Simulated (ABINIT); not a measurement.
Crystal: ZrO2.

```
CELL_PARAMETERS angstrom
0.00000 2.54507 2.54507
2.54507 0.00000 2.54507
2.54507 2.54507 0.00000
ATOMIC_POSITIONS crystal
Zr 0.00000 0.00000 0.00000
O 0.75000 0.75000 0.75000
O 0.25000 0.25000 0.25000
```

Measurements of this composition are mostly on another form, of space group No. 14.

Base run:

| Quantity | Value |
| --- | --- |
| Program | ABINIT 10.8.3 (patched build) |
| Functional | PBE |
| Potentials or basis | JTH PAW PBE v2.0 |
| Cutoff | 626 eV |
| k mesh | 7 × 7 × 7 |
| Occupations | fermi-dirac, width 0.05 eV |
| Spin | no spin polarisation |

Its results: band gap on the k mesh 3.44 eV, indirect (least direct gap 3.89 eV); pressure 3.1 GPa.

**Question.** After a change of settings the same cell gave: band gap on the k mesh 3.35 eV, indirect (least direct gap 3.80 eV); pressure 3.0 GPa. Which change was it?
A. functional from PBE to rPW86PBE; k mesh from 7 × 7 × 7 to 9 × 9 × 9
B. functional from PBE to HCTH407; k mesh from 7 × 7 × 7 to 9 × 9 × 9
C. functional from PBE to PBEsol; k mesh from 7 × 7 × 7 to 5 × 5 × 5
D. k mesh from 7 × 7 × 7 to 4 × 4 × 4

**Answer.** D.

Caveats: some runs use coarse meshes; an odd mesh through Γ misses points on the zone boundary, where band edges often lie (some runs).

Timing: 11 timed runs behind this (inputs of 3 atoms) needed 8.5 s to 2.6 min of wall time each (median 60 s), on one thread of Arm Neoverse V1. Among them: PBE single point (2 runs), 8.5 to 17 s each; PBEsol single point (2 runs), 15 s each; HCTH407 band structure, 82 s; PBE band structure, 2.6 min. Each time covers all that its run computed. The hosts were shared, so the times are rough.
